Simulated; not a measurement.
## SbAs under changes of volume

One of the cells (26.599 Å³/atom); the others are scaled copies at fixed shape and fractional positions:

```
CELL_PARAMETERS angstrom
2.03271 1.17359 3.71659
-2.03271 1.17359 3.71659
0.00000 -2.34718 3.71659
ATOMIC_POSITIONS crystal
Sb 0.77090 0.77090 0.77090
As 0.22910 0.22910 0.22910
```

The cell is a database's computed one.

| Quantity | Value |
| --- | --- |
| Program | unnamed code |
| Functional | PBE |
| Potentials or basis | built-in PAW earlier set |
| Cutoff | 580 eV |
| Density cutoff | 2320 eV |
| k mesh | 8 × 8 × 8 |
| Occupations | fermi-dirac, width 0.05 eV |
| Spin | no spin polarisation |

| volume (Å³/atom) | energy over the lowest point (meV/atom) | pressure (GPa) | largest force (eV/Å) |
| --- | --- | --- | --- |
| 25.003 | 34.47 | 5.6 | 0.573 |
| 25.535 | 18.54 | 4.0 | 0.424 |
| 26.067 | ? | ? | ? |
| 26.599 | 1.79 | 1.1 | 0.161 |
| 27.131 | 0.00 | -0.1 | 0.044 |
| 27.663 | 2.03 | -1.1 | 0.065 |
| 28.194 | 7.48 | -2.1 | 0.166 |

Problem. What does the run at 26.067 Å³/atom give?

Solution. Energy over the lowest point 7.82 meV/atom; pressure 2.5 GPa; largest force 0.288 eV/Å.

Worked out: A Birch-Murnaghan fit of order 3 (a polynomial in V^(-2/3)) to the other rows has its minimum at 27.11 Å³/atom with B0 = V·E''(V) = 59 GPa and B' = 4.3 at fixed shape and positions, which overstates the stiffness. It gives 7.82 meV/atom at 26.067 Å³/atom, against the run's 7.82, and -dE/dV = 2.5 GPa, against 2.5.

Energies are extrapolated to zero smearing.

Time and hardware: 7 timed runs behind this (PBE single point; inputs of 2 atoms) took 4.5 to 6.7 s of wall time each (median 6.5 s), on 2 threads of Arm Neoverse V2. Launch command: `dft run input.yaml --threads 2 --pin off --max-ram 5120MiB --backend cpu --events-out ev --progress --plain --runs-dir out`. The hosts were shared, so the times are rough. The program was a development build.
